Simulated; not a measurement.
This is a single-point calculation with the program on an 8-atom cell of SnGeN₂ (Ima2) from a materials database; the level of theory is PBE+SOC. Cell and atoms come from a relaxation with r2SCAN.

The input:
```yaml
crystal:
  lattice:
    - [-2.8297770376, 3.8644091059, 2.5445017607]
    - [2.8297770376, -3.8644091059, 2.5445017607]
    - [2.8297770376, 3.8644091059, -2.5445017607]
  atoms:
    - { symbol: Sn, position: [0.8157929612, 0.4477543577, 0.8680386036] }
    - { symbol: Sn, position: [0.5797157541, 0.9477543577, 0.1319613964] }
    - { symbol: Ge, position: [0.3846658261, 0.5028480528, 0.3818177733] }
    - { symbol: Ge, position: [0.1210302795, 0.0028480528, 0.6181822267] }
    - { symbol: "N", position: [0.0401282448, 0.1446717874, 0.3954564574] }
    - { symbol: "N", position: [0.7492153299, 0.6446717874, 0.6045435426] }
    - { symbol: "N", position: [0.4047268022, 0.9047268022, 0.5] }
    - { symbol: "N", position: [0.4047268022, 0.4047268022, 0.0] }
kpoints:
  mp_grid: { grid: [6, 6, 6] }
  band_path:
    path:
      - [0.0, 0.0, 0.0]
      - [0.5, -0.5, 0.5]
      - [0.384053529, -0.384053529, 0.615946471]
      - [-0.384053529, 0.384053529, 0.384053529]
      - [0.3583875318, 0.3583875318, -0.3583875318]
      - [0.6416124682, -0.3583875318, 0.3583875318]
      - [0.0, 0.5, 0.0]
      - [0.25, 0.25, 0.25]
      - [0.5, 0.0, 0.0]
      - [0.302083, -0.302083, -0.302083]
      - [-0.106771, 0.106771, -0.106771]
      - [0.025, 0.025, 0.475]
    npoints: 1
hamiltonian:
  xc: pbe
scf:
  occupations: { method: fermi_dirac, width: 0.02 }
  n_extra_bands: 12
magnetization:
  noncollinear: true
  spin_orbit: true
output:
  forces: true
  stress: true
  eigenvalues: true
```

Run as `dft run input.yaml --threads 4 --pin off --max-ram 5529MiB --backend cpu --events-out ev --progress --plain --runs-dir out`. Wall time 44 s on 4 threads of Arm Neoverse V2 (shared host), load about 0.6 per core; peak host memory 1.6 GiB.

The log, with set-up remarks and timings taken out:
```
Pseudopotential: Sn, paw_fr, valence charge 14, recommended cutoff 420 eV (normal)
Pseudopotential: Ge, paw_fr, valence charge 14, recommended cutoff 420 eV (normal)
Pseudopotential: N, paw_fr, valence charge 5, recommended cutoff 420 eV (normal)
Functional definition: PBE
  parameter kappa = 0.804
  parameter beta = 0.06672455060314922
  exchange = pbe_x(kappa = kappa, mu = beta*pi^2/3)
  correlation = pbe_c(beta = beta)
Crystal: 8 atoms, lattice volume = 111.301 Å³
Basis set: ecut = 420 eV, 2169 PW (Γ)
Bands: 88, of which v1, the nominal top of the filled ones, is band 76 counted from 1 (75 counted from 0)
Symmetry: 4 space group operations + 4 with time reversal
Magnetic group: BNS 46.242 (UNI 340)
k-points: 46 of 216 (time reversal used)
preconditioner: auto → Resta (q_TF=auto, 2.560 Å⁻¹)  ε∞=3.6  [insulator: Δε(μ)=1.363 eV  σ=0.020 eV  ℏωp=30.7 eV]
NSCF: frozen V_eff on 12 k-points
Free energy (F): -22177.678467 eV
Fermi energy:    11.833265 eV
--- Forces (eV/Å), atoms counted from 1 ---
  atom   1  Sn      0.00000      0.33465      0.22295
  atom   2  Sn      0.00000    -0.33465      0.22295
  atom   3  Ge      0.00000      0.01939    -0.02987
  atom   4  Ge      0.00000    -0.01939    -0.02987
  atom   5  N       0.00000    -0.12872    -0.16010
  atom   6  N       0.00000      0.12872    -0.16010
  atom   7  N       0.00000      0.00000    -0.03300
  atom   8  N       0.00000      0.00000    -0.03300
--- Stress (GPa, compression-positive) ---
        3.817743       0.000000       0.000000
        0.000000       4.961949       0.000000
        0.000000       0.000000       5.786545
  P = ⅓ Tr σ = 4.8554 GPa (48.554 kbar)
--- Band table (eV; the first three rows and the last of 46) ---
  k-point 0: bands = […, 9.0311, 9.0311, 9.2265, 9.2265, 9.9852, 9.9852, 10.3601, 10.3601, 12.5079, 12.5079, 12.7782, 12.7782, 16.0646, 16.0646, …]
  k-point 1: bands = […, 8.8206, 8.8370, 9.1083, 9.1429, 9.6984, 9.7175, 10.4134, 10.4347, 12.4230, 12.5180, 13.5300, 13.6645, 15.4880, 15.4939, …]
  k-point 2: bands = […, 8.7858, 8.8025, 9.3155, 9.3383, 9.5931, 9.6284, 10.8755, 10.9034, 12.8191, 12.8782, 13.6802, 13.7486, 15.0240, 15.0520, …]
  k-point 45: bands = […, 9.3824, 9.3824, 9.4919, 9.4919, 9.7328, 9.7328, 10.5576, 10.5576, 12.9795, 12.9795, 14.5673, 14.5673, 14.7058, 14.7058, …]
```

The rows of the band table are 0: (0, 0, 0) = Γ, 1: (0, 0, 1/6), 2: (0, 0, 1/3), 45: (-1/2, -1/2, -1/2) = X.

With PBE+SOC the valence top lies at Σ₀–Γ (0.21 of the way from Σ₀) and the conduction bottom at Γ–X (0.21 of the way from Γ), 0.72 eV higher; the smallest vertical gap, at T–W (0.10 of the way from T), is 1.50 eV. The mean pressure at these positions is +4.86 GPa, compression counted positive. The largest force is 0.40 eV/Å.

Non-magnetic throughout; all numbers are computed.
